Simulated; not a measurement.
**Rb2PtC2 (P-3m1): how the settings move a calculation**

Question: which choices in the input matter for Rb2PtC2 (P-3m1)?

Method: reference: DFT PBE, scalar-relativistic, plane waves, PAW.

2 further runs of the same task are left out: 1 that didn't finish, 1 set aside as unsound or not needed. Runs told in other sessions of the task aren't counted.

## 1. The starting structure

The structure is trigonal, space group P-3m1 (No. 164). The conventional cell has a = 5.369 Å, b = 5.369 Å, c = 5.224 Å, α = 90.00°, β = 90.00°, γ = 120.00°. Rb (site symmetry 3m) is surrounded by 6 C at 3.15 to 3.59 Å and 3 Pt at 3.42 Å. Pt (site symmetry -3m) is surrounded by 2 C at 1.98 Å. C (site symmetry 3m) has 1 C at 1.26 Å and 1 Pt at 1.98 Å in its first shell of neighbours.

Coordinates:

```
CELL_PARAMETERS angstrom
5.36880 0.00000 0.00000
-2.68440 4.64952 0.00000
0.00000 0.00000 5.22450
ATOMIC_POSITIONS crystal
Rb 0.33333 0.66667 0.27580
Rb 0.66667 0.33333 0.72420
Pt 0.00000 0.00000 0.00000
C 0.00000 0.00000 0.37940
C 0.00000 0.00000 0.62060
```

## 2. The reference run

input.yaml reads:

```yaml
crystal:
  lattice:
    - [5.3688006529, 1.0e-10, 0.0]
    - [-2.6844003265, 4.6495177532, 0.0]
    - [0.0, 0.0, 5.2244994504]
  atoms:
    - { symbol: Rb, position: [0.3333333333, 0.6666666667, 0.2758] }
    - { symbol: Rb, position: [0.6666666667, 0.3333333333, 0.7242] }
    - { symbol: Pt, position: [0.0, 0.0, 0.0] }
    - { symbol: C, position: [0.0, 0.0, 0.3794] }
    - { symbol: C, position: [0.0, 0.0, 0.6206] }
basis:
  ecutwfc: 420
  ecutrho_ratio: 4
kpoints:
  mp_grid: { grid: [6, 6, 6] }
hamiltonian:
  xc: pbe
scf:
  occupations: { method: gaussian, width: 0.05 }
output:
  forces: true
  stress: true
  eigenvalues: true
relax:
  f_tol: 0.015
  max_steps: 40
  cell: { stress_tol: 0.15, fix: [volume] }
```

The run is started by

```
$ dft run input.yaml --threads 4 --pin off --max-ram 8192MiB --backend cpu --events-out ev --progress --plain --runs-dir out
```

From the output:

```text
[...]
Basis set: ecut = 420 eV, 2567 PW (Γ), exchange–correlation on 72×72×72 points (8 copies of the dense FFT grid, shifted against one another)
[...]
k-points: 34 of 216
[...]
SCF iter   1: F=—  HF=-19559.937132 eV  |F-HF|=—  |Δ(HF+E_count)|=         —  Δρ=1.67e-3  dr2=3.45e-3  ethr=1.77e-3  ⟨swp⟩=6.6  Hψ=4335  notcnv=0
preconditioner: auto → Resta (q_TF=auto, 2.276 Å⁻¹)  ε∞=4.1  [insulator: Δε(μ)=1.154 eV  Ē_g=10.378 eV  σ=0.050 eV  W_gap=1.00  n_scr=20 (ndim 8)  ℏωp=18.4 eV  f_vac=0.118  D(μ)=0.00/eV (n_scr^D=0)  ε∞_Penn≈4.1]
SCF iter   2: F=—  HF=-19559.939636 eV  |F-HF|=—  |Δ(HF+E_count)|=   2.50e-3  Δρ=8.04e-4  dr2=4.01e-4  ethr=7.84e-6  ⟨swp⟩=2.7  Hψ=1838  notcnv=0  defer=2
[...]
relax step   1: F+E_penalty+E_count = -19559.94032762 eV  Δ(F+E_penalty+E_count) = +0.000e0 eV  max|allowed force component| = 9.182e-1 eV/Å  Δτ_max = 0.0000 Å  P = +1.377 GPa  Ω = 130.416 Å³  fix = [volume]  reactions: volume +1.377 GPa  (7 SCF iters, dr2 thr
[...]
relax step   2: F+E_penalty+E_count = -19559.94559321 eV  Δ(F+E_penalty+E_count) = -5.266e-3 eV  max|allowed force component| = 2.235e-1 eV/Å  Δτ_max = 0.0069 Å  P = +1.111 GPa  Ω = 130.416 Å³  energy of the carried Pulay correction = +4.155e-16 eV  fix = [vol
[...]
relax step   3: F+E_penalty+E_count = -19559.94598584 eV  Δ(F+E_penalty+E_count) = -3.926e-4 eV  max|allowed force component| = 4.288e-3 eV/Å  Δτ_max = 0.0023 Å  P = +1.103 GPa  Ω = 130.416 Å³  fix = [volume]  reactions: volume +1.103 GPa  (5 SCF iters, dr2 th
[...]
SCF iter   4: F=—  HF=-19559.945982 eV  |F-HF|=—  |Δ(HF+E_count)|=  9.64e-10  Δρ=1.11e-6  dr2=8.17e-10  ethr=5.00e-11  ⟨swp⟩=2.0  Hψ=1224  notcnv=0
SCF iter   5: F=-19559.945982 eV  HF=-19559.945982 eV  |F-HF|=2.62e-10  |Δ(HF+E_count)|=  4.04e-10  Δρ=6.58e-7  dr2=2.17e-10  ethr=1.02e-12  ⟨swp⟩=6.0  Hψ=3685  notcnv=0
[...]
relax step   4: F+E_penalty+E_count = -19559.94598231 eV  Δ(F+E_penalty+E_count) = +3.531e-6 eV  max|allowed force component| = 4.320e-3 eV/Å  Δτ_max = 0.0000 Å  P = +1.103 GPa  Ω = 130.416 Å³  fix = [volume]  reactions: volume +1.103 GPa  stress off target by
[...]
SCF converged after 5 iterations
Free energy (F): -19559.945982 eV
[...]
E sigma→0 (E₀):  -19559.945982 eV
Fermi energy:    6.778036 eV
[...]
  P = ⅓ Tr σ = 1.1028 GPa (11.028 kbar)
[...]
--- Relaxed structure (3 steps of the walk, 3 accepted, 1 SCFs on fresh bases) ---
[...]
```

Wall time 7.3 s (4 threads of Arm Neoverse V1, shared host); peak memory 0.49 GiB.

## 3. Changing settings: n_extra_bands 32, dr2_threshold 1.0e-05

input.yaml reads:

```yaml
crystal:
  lattice:
    - [5.369328885561, 7.887513492934e-11, 9.773306322906e-21]
    - [-2.684664442849, 4.64997521613, -1.954661264582e-20]
    - [9.510621983407e-21, -1.647288048629e-20, 5.223471532162]
  atoms:
    - { symbol: Rb, position: [0.3333333333333, 0.6666666666667, 0.2775530683968] }
    - { symbol: Rb, position: [0.6666666666667, 0.3333333333333, 0.7224469316032] }
    - { symbol: Pt, position: [-8.073922126712e-35, 1.725922685151e-37, -1.811135815765e-71] }
    - { symbol: C, position: [-1.818832572492e-34, -4.259656538858e-20, 0.3782171812548] }
    - { symbol: C, position: [-3.11234588153e-35, 4.259656538858e-20, 0.6217828187452] }
basis:
  ecutwfc: 420
  ecutrho_ratio: 4
kpoints:
  mp_grid: { grid: [6, 6, 6] }
hamiltonian:
  xc: pbe
scf:
  occupations: { method: gaussian, width: 0.05 }
  n_extra_bands: 32
  convergence: { dr2_threshold: 1.0e-05 }
output:
  forces: true
  stress: true
```

The run is started by

```
$ dft run input.yaml --threads 4 --pin off --max-ram 8192MiB --backend cpu --events-out ev --progress --plain --runs-dir out
```

The log of the run (excerpt; [...] marks lines left out):

```text
Warning: scf.convergence.dr2_threshold = 1e-5 eV is looser than this run's default, which is 1.30415699999e-7 eV or tighter. The error in the forces grows as the threshold's square root, so leave the key out unless less accurate forces are enough
Warning: output.stress: scf.convergence.dr2_threshold = 1e-5 eV is looser than the 5e-10 eV advised for a printed stress (1e-10 eV for each atom of the cell: 5). What an SCF threshold leaves in a stress goes as its square root, and in the free energy as the threshold itself, and one [...]
Warning: RAYON_NUM_THREADS=4 ignored (pool sized by the plan → 4); use --threads N
scf.n_extra_bands = 32 over 22 filled bands (N_el = 44.0): the run solves 54 bands
[...]
Pseudopotentials: kind: paw
Pseudopotential: Rb, paw, valence charge 9, recommended cutoff 420 eV (normal), Rb.paw
Pseudopotential: Pt, paw, valence charge 18, recommended cutoff 420 eV (normal), Pt.paw
Pseudopotential: C, paw, valence charge 4, recommended cutoff 420 eV (normal), C.paw
Functional definition: PBE
[...]
Crystal: 5 atoms, lattice volume = 130.416 Å³
Basis set: ecut = 420 eV, 2567 PW (Γ), exchange–correlation on 72×72×72 points (8 copies of the dense FFT grid, shifted against one another)
Bands: 54, of which v1, the nominal top of the filled ones, is band 22 counted from 1 (21 counted from 0)
Symmetry: 12 space group operations
Space group: P-3m1 (ITA 164), of the structure as read, at distance tolerance 5.1e-5 Å
k-points: 34 of 216
[...]
SCF iter   1: F=—  HF=-19559.943342 eV  |F-HF|=—  |Δ(HF+E_count)|=         —  Δρ=1.48e-3  dr2=1.93e-3  ethr=1.77e-3  ⟨swp⟩=6.0  Hψ=9149  notcnv=0  defer=502
[...]
SCF iter   6: F=-19559.945982 eV  HF=-19559.945982 eV  |F-HF|=1.61e-8  |Δ(HF+E_count)|=   1.20e-6  Δρ=5.30e-6  dr2=5.95e-8  ethr=7.16e-10  ⟨swp⟩=2.0  Hψ=4113  notcnv=0
[...]
SCF converged after 6 iterations
Free energy (F): -19559.945982 eV
[...]
E sigma→0 (E₀):  -19559.945982 eV
Fermi energy:    6.778095 eV
[...]
--- Forces (eV/Å), atoms counted from 1 ---
  atom   1  Rb    -0.00000000     0.00000000     0.00099799
  atom   2  Rb     0.00000000     0.00000000    -0.00099799
  atom   3  Pt     0.00000000     0.00000000     0.00000000
  atom   4  C     -0.00000000    -0.00000000    -0.00467213
  atom   5  C      0.00000000     0.00000000     0.00467213
[...]
--- Stress (GPa, compression-positive) ---
        1.090302      -0.000000       0.000000
       -0.000000       1.090302      -0.000000
        0.000000      -0.000000       1.128369
  P = ⅓ Tr σ = 1.1030 GPa (11.030 kbar)
```

Wall time 2.4 s (4 threads of Arm Neoverse V1, shared host); peak memory 0.54 GiB.

The changed band count and convergence setting doesn't alter the result here (within 0.5 meV/atom).

## 4. Changing settings: hubbard.sites [{species: Pt, l: d, u_eff: 5.0}], hubbard.double_counting fll

input.yaml reads:

```yaml
crystal:
  lattice:
    - [5.369328885561, 7.887513492934e-11, 9.773306322906e-21]
    - [-2.684664442849, 4.64997521613, -1.954661264582e-20]
    - [9.510621983407e-21, -1.647288048629e-20, 5.223471532162]
  atoms:
    - { symbol: Rb, position: [0.3333333333333, 0.6666666666667, 0.2775530683968] }
    - { symbol: Rb, position: [0.6666666666667, 0.3333333333333, 0.7224469316032] }
    - { symbol: Pt, position: [-8.073922126712e-35, 1.725922685151e-37, -1.811135815765e-71] }
    - { symbol: C, position: [-1.818832572492e-34, -4.259656538858e-20, 0.3782171812548] }
    - { symbol: C, position: [-3.11234588153e-35, 4.259656538858e-20, 0.6217828187452] }
basis:
  ecutwfc: 420
  ecutrho_ratio: 4
kpoints:
  mp_grid: { grid: [6, 6, 6] }
hamiltonian:
  xc: pbe
  hubbard: { sites: [{ species: Pt, l: d, u_eff: 5.0 }], double_counting: fll }
scf:
  occupations: { method: gaussian, width: 0.05 }
output:
  forces: true
  stress: true
```

The run is started by

```
$ dft run input.yaml --threads 4 --pin off --max-ram 8192MiB --backend cpu --events-out ev --progress --plain --runs-dir out
```

The log of the run (excerpt; [...] marks lines left out):

```text
Warning: RAYON_NUM_THREADS=4 ignored (pool sized by the plan → 4); use --threads N
Rb: projections on atomic orbitals take those of the free atom [Ar 3d10] 4s2 4p6 5s1, of charge +0.00 (hamiltonian.pseudopotentials.projection_atoms); the dataset's partial waves leave at most 2.5e-6 of an orbital's norm unspanned inside its sphere
Pt: projections on atomic orbitals take those of the free atom [Kr 4d10 4f14] 5s2 5p6 5d9 6s1, of charge +0.00 (hamiltonian.pseudopotentials.projection_atoms); the dataset's partial waves leave at most 9.1e-5 of an orbital's norm unspanned inside its sphere
C: projections on atomic orbitals take those of the free atom [He] 2s2 2p2, of charge +0.00 (hamiltonian.pseudopotentials.projection_atoms); the dataset's partial waves leave at most 3.7e-9 of an orbital's norm unspanned inside its sphere
[...]
[... 1 set-up line as earlier in the session ...]
[...]
k-points: 34 of 216
[...]
SCF iter   1: F=—  HF=-19561.263503 eV  |F-HF|=—  |Δ(HF+E_count)|=         —  Δρ=9.03e-2  dr2=1.58e1  ethr=3.10e-3  ⟨swp⟩=6.8  Hψ=4301  notcnv=0
[...]
SCF iter  10: F=-19558.208271 eV  HF=-19558.208271 eV  |F-HF|=2.60e-9  |Δ(HF+E_count)|=   3.15e-9  Δρ=7.29e-7  dr2=9.79e-10  ethr=2.27e-10  ⟨swp⟩=5.0  Hψ=2982  notcnv=0
[...]
SCF converged after 10 iterations
Free energy (F): -19558.208271 eV
[...]
E sigma→0 (E₀):  -19558.208271 eV
Fermi energy:    6.427917 eV
[...]
--- Forces (eV/Å), atoms counted from 1 ---
  atom   1  Rb    -0.00000000    -0.00000000    -0.03852982
  atom   2  Rb     0.00000000     0.00000000     0.03852982
  atom   3  Pt     0.00000000     0.00000000     0.00000000
  atom   4  C      0.00000000    -0.00000000     1.36841517
  atom   5  C     -0.00000000     0.00000000    -1.36841517
[...]
--- Stress (GPa, compression-positive) ---
        0.858876      -0.000000       0.000000
       -0.000000       0.858876      -0.000000
        0.000000      -0.000000       3.633301
  P = ⅓ Tr σ = 1.7837 GPa (17.837 kbar)
Occupation matrices written to <dir>
```

Wall time 3.2 s (4 threads of Arm Neoverse V1, shared host); peak memory 0.54 GiB.

Changing the Hubbard U and double counting of the Hubbard term moves the energy by +347.5 meV/atom, and the pressure goes from 1.1 to 1.8 GPa, the gap on the mesh goes from 1.13 to 1.95 eV and the largest force goes from 0.00 to 1.37 eV/Å. The U term adds an energy of its own, so the shift says nothing about which run is better.

## 5. Changed: xc_grid 1, hubbard.sites [{species: Pt, l: d, u_eff: 1.0}], hubbard.double_counting fll

input.yaml reads:

```yaml
crystal:
  lattice:
    - [5.369328885561, 7.887513492934e-11, 9.773306322906e-21]
    - [-2.684664442849, 4.64997521613, -1.954661264582e-20]
    - [9.510621983407e-21, -1.647288048629e-20, 5.223471532162]
  atoms:
    - { symbol: Rb, position: [0.3333333333333, 0.6666666666667, 0.2775530683968] }
    - { symbol: Rb, position: [0.6666666666667, 0.3333333333333, 0.7224469316032] }
    - { symbol: Pt, position: [-8.073922126712e-35, 1.725922685151e-37, -1.811135815765e-71] }
    - { symbol: C, position: [-1.818832572492e-34, -4.259656538858e-20, 0.3782171812548] }
    - { symbol: C, position: [-3.11234588153e-35, 4.259656538858e-20, 0.6217828187452] }
basis:
  ecutwfc: 420
  ecutrho_ratio: 4
  xc_grid: 1
kpoints:
  mp_grid: { grid: [6, 6, 6] }
hamiltonian:
  xc: pbe
  hubbard: { sites: [{ species: Pt, l: d, u_eff: 1.0 }], double_counting: fll }
scf:
  occupations: { method: gaussian, width: 0.05 }
output:
  forces: true
  stress: true
```

The run is started by

```
$ dft run input.yaml --threads 4 --pin off --max-ram 8192MiB --backend cpu --events-out ev --progress --plain --runs-dir out
```

The log of the run (excerpt; [...] marks lines left out):

```text
Warning: RAYON_NUM_THREADS=4 ignored (pool sized by the plan → 4); use --threads N
Rb: projections on atomic orbitals take those of the free atom [Ar 3d10] 4s2 4p6 5s1, of charge +0.00 (hamiltonian.pseudopotentials.projection_atoms); the dataset's partial waves leave at most 2.5e-6 of an orbital's norm unspanned inside its sphere
Pt: projections on atomic orbitals take those of the free atom [Kr 4d10 4f14] 5s2 5p6 5d9 6s1, of charge +0.00 (hamiltonian.pseudopotentials.projection_atoms); the dataset's partial waves leave at most 9.1e-5 of an orbital's norm unspanned inside its sphere
C: projections on atomic orbitals take those of the free atom [He] 2s2 2p2, of charge +0.00 (hamiltonian.pseudopotentials.projection_atoms); the dataset's partial waves leave at most 3.7e-9 of an orbital's norm unspanned inside its sphere
[...]
[... 1 set-up line as earlier in the session ...]
[...]
k-points: 34 of 216
[...]
SCF iter   1: F=—  HF=-19564.613128 eV  |F-HF|=—  |Δ(HF+E_count)|=         —  Δρ=1.27e-1  dr2=3.65e1  ethr=3.10e-3  ⟨swp⟩=6.9  Hψ=4305  notcnv=0
[...]
SCF iter  10: F=-19559.573637 eV  HF=-19559.573637 eV  |F-HF|=1.32e-9  |Δ(HF+E_count)|=   5.89e-9  Δρ=1.32e-6  dr2=3.19e-9  ethr=2.27e-10  ⟨swp⟩=5.0  Hψ=3388  notcnv=0
[...]
SCF converged after 10 iterations
Free energy (F): -19559.573637 eV
[...]
E sigma→0 (E₀):  -19559.573637 eV
Fermi energy:    6.706612 eV
[...]
--- Forces (eV/Å), atoms counted from 1 ---
  atom   1  Rb    -0.00000000    -0.00000000    -0.00796444
  atom   2  Rb     0.00000000     0.00000000     0.00796444
  atom   3  Pt     0.00000000    -0.00000000     0.00000000
  atom   4  C     -0.00000000    -0.00000000     0.28449165
  atom   5  C      0.00000000     0.00000000    -0.28449165
[...]
--- Stress (GPa, compression-positive) ---
        1.035573      -0.000000       0.000000
       -0.000000       1.035573      -0.000000
        0.000000      -0.000000       1.615271
  P = ⅓ Tr σ = 1.2288 GPa (12.288 kbar)
Occupation matrices written to <dir>
```

Run time: 3.1 s. Hardware: 4 threads of Arm Neoverse V1, shared host; peak memory 0.53 GiB.

Changing the numerical grids, Hubbard U and double counting of the Hubbard term moves the energy by +74.5 meV/atom, and the gap on the mesh goes from 1.13 to 1.30 eV and the largest force goes from 0.00 to 0.28 eV/Å. The U term adds an energy of its own, so the shift says nothing about which run is better.

## 6. Comparison

| run | ending | energy change | pressure (GPa) | gap (eV) | force (eV/Å) | cycles | time |
| --- | --- | --- | --- | --- | --- | --- | --- |
| reference | converged | 0 | 1.1 | 1.13 | 0.00 | - | 7.3 s |
| 1: n_extra_bands 32, dr2_threshold 1.0e-05 | converged | 0.0 meV/atom | 1.1 | 1.13 | 0.00 | 6 | 2.4 s |
| 2: hubbard.sites [{species: Pt, l: d, u_eff: 5.0}], hubbard.double_counting fll | converged | +347.5 meV/atom (Hubbard term changed: no physical gain or loss) | 1.8 | 1.95 | 1.37 | 10 | 3.2 s |
| 3: xc_grid 1, hubbard.sites [{species: Pt, l: d, u_eff: 1.0}], hubbard.double_counting fll | converged | +74.5 meV/atom (Hubbard term changed: no physical gain or loss) | 1.2 | 1.30 | 0.28 | 10 | 3.1 s |

What this shows: «n_extra_bands 32, dr2_threshold 1.0e-05» leaves the energy as it was. A changed U is a change of model: its shifts are not errors of convergence. The gap of the reference lacks spin-orbit coupling, though the cell holds Pt.
